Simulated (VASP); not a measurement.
# Al6Ru (Cmcm) in VASP: further runs, part 2 of 2

VASP 6.6.1.

### 4 Relaxation of cell and atoms, PBE

Contents of INCAR:

```
ALGO     = Fast           # electronic algorithm
EDIFF    = 1E-6           # SCF threshold, eV
EDIFFG   = -0.04          # ionic threshold
ENCUT    = 600            # plane-wave cutoff, eV
GGA      = PE             # functional
IBRION   = 2              # ionic algorithm
ISIF     = 3              # what is computed and relaxed
ISMEAR   = 0              # smearing method
LASPH    = T              # aspherical terms in the spheres
LCHARG   = F              # write CHGCAR
LREAL    = F              # projectors in reciprocal space
LWAVE    = F              # write WAVECAR
NELM     = 100            # most SCF steps
NSW      = 60             # ionic steps
PREC     = Accurate       # precision mode
SIGMA    = 0.1            # smearing width, eV
```

Contents of KPOINTS:

```
k-points
0
Gamma
  4 4 2
```

Contents of POSCAR:

```
Al6Ru
1.0
    3.7297720000     -3.2601280000      0.0000000000
    3.7297720000      3.2601280000      0.0000000000
    0.0000000000      0.0000000000      8.9130050000
Al Ru
12 2
Direct
    0.3190150000      0.3190150000      0.0000000000
    0.6809850000      0.6809850000      0.5000000000
    0.6809850000      0.6809850000      0.0000000000
    0.3190150000      0.3190150000      0.5000000000
    0.8571990000      0.1428010000      0.0984100000
    0.1428010000      0.8571990000      0.5984100000
    0.8571990000      0.1428010000      0.4015900000
    0.1428010000      0.8571990000      0.9015900000
    0.0210460000      0.6172270000      0.2500000000
    0.9789540000      0.3827730000      0.7500000000
    0.3827730000      0.9789540000      0.2500000000
    0.6172270000      0.0210460000      0.7500000000
    0.5350270000      0.4649730000      0.2500000000
    0.4649730000      0.5350270000      0.7500000000
```

Potentials or basis: VASP PAW PBE potentials, release 64 (Al, Ru_pv).

The run is started by

```bash
$ cat potpaw_PBE.64/Al/POTCAR potpaw_PBE.64/Ru_pv/POTCAR > POTCAR
$ mpirun -np 1 vasp_std > vasp.out
```

OUTCAR:

```text
EDIFF = 1E-6
   EDIFFG = -0.04
   ENCUT = 600
   GGA = PE
   IBRION = 2
   ISIF = 3
   ISMEAR = 0
   LASPH = T
   LREAL = F
   NELM = 100
   NSW = 60
   PREC = Accurate

 ion  position               nearest neighbor table
   1  0.319  0.319  0.000-  13 2.62  14 2.62   3 2.70   5 2.70   8 2.70  10 2.79  11 2.79   8 2.83
                             5 2.83   9 2.96  12 2.96
   2  0.681  0.681  0.500-  13 2.62  14 2.62   4 2.70   6 2.70   7 2.70   9 2.79  12 2.79   7 2.83
                             6 2.83  11 2.96  10 2.96
   3  0.681  0.681  0.000-  13 2.62  14 2.62   1 2.70   5 2.70   8 2.70   9 2.79  12 2.79   5 2.83
                             8 2.83  11 2.96  10 2.96
   4  0.319  0.319  0.500-  13 2.62  14 2.62   2 2.70   6 2.70   7 2.70  10 2.79  11 2.79   6 2.83
                             7 2.83   9 2.96  12 2.96
   5  0.857  0.143  0.098-  13 2.50   8 2.56   1 2.70   3 2.70   7 2.70   3 2.83   1 2.83   9 2.92
                            11 2.92   9 2.95  11 2.95
   6  0.143  0.857  0.598-  14 2.50   7 2.56   2 2.70   4 2.70   8 2.70   2 2.83   4 2.83  10 2.92
                            12 2.92  10 2.95  12 2.95
   7  0.857  0.143  0.402-  13 2.50   6 2.56   2 2.70   4 2.70   5 2.70   2 2.83   4 2.83   9 2.92
                            11 2.92   9 2.95  11 2.95
   8  0.143  0.857  0.902-  14 2.50   5 2.56   1 2.70   3 2.70   6 2.70   3 2.83   1 2.83  10 2.92
                            12 2.92  10 2.95  12 2.95
   9  0.021  0.617  0.250-  13 2.56  13 2.62  11 2.70   2 2.79   3 2.79   5 2.92   7 2.92   5 2.95
                             7 2.95   1 2.96   4 2.96
  10  0.979  0.383  0.750-  14 2.56  14 2.62  12 2.70   4 2.79   1 2.79   8 2.92   6 2.92   8 2.95
                             6 2.95   2 2.96   3 2.96
  11  0.383  0.979  0.250-  13 2.56  13 2.62   9 2.70   4 2.79   1 2.79   7 2.92   5 2.92   5 2.95
                             7 2.95   2 2.96   3 2.96
  12  0.617  0.021  0.750-  14 2.56  14 2.62  10 2.70   2 2.79   3 2.79   6 2.92   8 2.92   8 2.95
                             6 2.95   1 2.96   4 2.96
  13  0.535  0.465  0.250-   5 2.50   7 2.50  11 2.56   9 2.56   4 2.62   1 2.62   2 2.62   3 2.62
                            11 2.62   9 2.62
  14  0.465  0.535  0.750-   6 2.50   8 2.50  10 2.56  12 2.56   4 2.62   1 2.62   2 2.62   3 2.62
                            12 2.62  10 2.62

  LATTYP: Found a base centered orthorhombic cell.
 ALAT       =     6.5202560000
 B/A-ratio  =     1.1440569205
 C/A-ratio  =     1.3669716342

  Lattice vectors:

 A1 = (  -3.7297720000,  -3.2601280000,   0.0000000000)
 A2 = (   3.7297720000,  -3.2601280000,   0.0000000000)
 A3 = (   0.0000000000,   0.0000000000,   8.9130050000)

Analysis of symmetry for initial positions (statically):
[... 164 lines left out ...]
   LORBIT       =      0    0 simple, 1 ext, 2 COOP (PROOUT), +10 PAW based schemes
   GGA     = PE    functional components
   LHFCALC =     F    Hartree Fock is set to
   AEXX    =    0.0000 exact exchange contribution
   IVDW    =     0    specifies the selected vdW correction
   LEPSILON=     F    determine dielectric tensor
   LRPA    =     F    only Hartree local field effects (RPA)
 conjugate gradient relaxation of ions
 non-spin polarized calculation
 RMM-DIIS sequential band-by-band and
 Gauss-broadening in eV      SIGMA  =   0.10
  energy-cutoff  :      600.00
  volume of cell :      216.76
 maximum number of plane-waves:      7268
   NGX = 19   NGY = 19   NGZ = 35

--------------------------------------- Ionic step        1  -------------------------------------------

 number of electron      63.9999995 magnetization

 Free energy of the ion-electron system (eV)
  ---------------------------------------------------
  ext. energy  EPLUGINS =         0.00000000
  ---------------------------------------------------
  free energy    TOTEN  =       -67.88962529 eV

  energy without entropy =      -67.87426393  energy(sigma->0) =      -67.88194461

------------------------ aborting loop because EDIFF is reached ----------------------------------------

  FORCE on cell =-STRESS in cart. coord.  units (eV):
  Direction    XX          YY          ZZ          XY          YZ          ZX
  --------------------------------------------------------------------------------------
  -------------------------------------------------------------------------------------
  Total        4.3147468      4.8298306      3.3581874      0.0000000      0.0000000      0.0000000
  in kB       31.8929593     35.7002614     24.8224378      0.0000000      0.0000000      0.0000000
  external PRESSURE =      30.8052195 kB  Pullay stress =       0.0000000 kB
[... 227 lines left out ...]
--------------------------------------- Ionic step        6  -------------------------------------------

 number of electron      63.9999993 magnetization

 Free energy of the ion-electron system (eV)
  ---------------------------------------------------
  ext. energy  EPLUGINS =         0.00000000
  ---------------------------------------------------
  free energy    TOTEN  =       -67.94523965 eV

  energy without entropy =      -67.93076886  energy(sigma->0) =      -67.93800426

 E-fermi :   8.6449     XC(G=0): -10.6792

 val. band max:        8.6384041126   @ k =   0.5000   0.0000   0.5000
 cond. band min:       8.6616319405   @ k =   0.0000   0.0000   0.0000
 fundamental gap:      0.0232278279
 Fermi energy:         8.6449360257

 k-point     1 :       0.0000    0.0000    0.0000
  band No.  band energies     occupation
      1     -33.9119      2.00000
      2     -33.9117      2.00000
      3     -33.9076      2.00000
      4     -33.9075      2.00000
      5     -33.8708      2.00000
      6     -33.8690      2.00000
[... 632 lines left out ...]
  FREE ENERGIE OF THE ION-ELECTRON SYSTEM (eV)
  ---------------------------------------------------
  free  energy   TOTEN  =       -67.9452396479 eV

  energy  without entropy=      -67.9307688649  energy(sigma->0) =      -67.93800426

 reached required accuracy - stopping structural energy minimisation
```

CONTCAR:

```text
Al6Ru
   1.00000000000000
     3.7603139915336472   -3.2990698740763729   -0.0000000000000000
     3.7603139915336472    3.2990698740763729    0.0000000000000000
     0.0000000000000000   -0.0000000000000000    8.9627354004784934
  Al              Ru
    12     2
Direct
     0.3191648556807395    0.3191648556807395    0.0000000000000000
[... 17 lines left out ...]
  0.00000000E+00  0.00000000E+00  0.00000000E+00
  0.00000000E+00  0.00000000E+00  0.00000000E+00
  0.00000000E+00  0.00000000E+00  0.00000000E+00
  0.00000000E+00  0.00000000E+00  0.00000000E+00
  0.00000000E+00  0.00000000E+00  0.00000000E+00
  0.00000000E+00  0.00000000E+00  0.00000000E+00
  0.00000000E+00  0.00000000E+00  0.00000000E+00
  0.00000000E+00  0.00000000E+00  0.00000000E+00
  0.00000000E+00  0.00000000E+00  0.00000000E+00
  0.00000000E+00  0.00000000E+00  0.00000000E+00
  0.00000000E+00  0.00000000E+00  0.00000000E+00
```

Wall time 4.6 min (1 thread of Intel Xeon 6975P-C (Granite Rapids), shared host); peak memory 0.41 GiB.

What came out:

```
Free energy                            : -67.9452 eV
Relaxed volume                         : 15.88 Å³/atom
Relaxed cell                           : a = 5.002 Å, b = 5.002 Å, c = 8.963 Å, α = 90.00°, β = 90.00°, γ = 82.52°
Space group after relaxing (to 0.05 Å) : Cmcm (No. 63)
Energy gained by relaxing              : 4.0 meV/atom
Ionic steps                            : 6
Pressure after relaxing                : -0.1 GPa
Largest force after relaxing           : 0.031 eV/Å
Band gap on the k mesh                 : none (metal or under the smearing width)
```

Forces in eV/Å, atoms in the order of the input:
```
Al   0.003  0.000  0.000
Al  -0.003  0.000  0.000
Al  -0.003  0.000  0.000
Al   0.003  0.000  0.000
Al   0.000 -0.021 -0.001
Al   0.000  0.021 -0.001
Al   0.000 -0.021  0.001
Al   0.000  0.021  0.001
Al   0.031  0.004  0.000
Al  -0.031 -0.004  0.000
Al  -0.031  0.004  0.000
Al   0.031 -0.004  0.000
Ru   0.000  0.005  0.000
Ru   0.000 -0.005  0.000
```

Stress tensor (GPa, compression positive):
```
-0.07  0.00  0.00
 0.00 -0.14  0.00
 0.00  0.00  0.00
```

The path:
| step | energy change (eV) | largest force (eV/Å) | pressure (GPa) | volume (Å³) |
| --- | --- | --- | --- | --- |
| 1 | 0.0000 | 0.1201 | 3.08 | 216.76 |
| 2 | -0.0277 | 0.1145 | -2.07 | 226.23 |
| 3 | -0.0534 | 0.0684 | -0.04 | 222.25 |
| 4 | -0.0534 | 0.0693 | -0.11 | 222.36 |
| 5 | -0.0554 | 0.0414 | -0.07 | 222.37 |
| 6 | -0.0556 | 0.0314 | -0.07 | 222.38 |

Final structure:
```
Al Ru
1.0
     3.76031   -3.29907    0.00000
     3.76031    3.29907    0.00000
     0.00000    0.00000    8.96274
Al Ru
12 2
Cartesian
  2.4003 0.0000 0.0000
  5.1203 0.0000 4.4814
  5.1203 0.0000 0.0000
  2.4003 0.0000 4.4814
  3.7603 -2.3585 0.8869
  3.7603 2.3585 5.3683
  3.7603 -2.3585 3.5944
  3.7603 2.3585 8.0758
  2.4074 1.9696 2.2407
  5.1133 -1.9696 6.7221
  5.1133 1.9696 2.2407
  2.4074 -1.9696 6.7221
  3.7603 -0.2336 2.2407
  3.7603 0.2336 6.7221
```

### 5 Summary

| task | cell | cutoff (eV) | gap on the mesh (eV) | pressure (GPa) | largest force (eV/Å) |
| --- | --- | --- | --- | --- | --- |
| single point | Cmcm, 15.48 Å³/atom | 520 | none | 3.1 | 0.12 |
| single point | Cmcm, 15.89 Å³/atom | 520 | none | -0.1 | 0.02 |
| relaxation of cell and atoms | relaxed | 600 | none | -0.1 | 0.03 |

Alike in all rows: level PBE; potentials or basis VASP PAW PBE potentials, release 64 (Al, Ru_pv); no spin polarisation; k mesh 4 × 4 × 2; smearing gaussian 0.1 eV.

Absolute energies hang on the potentials; compare differences alone.
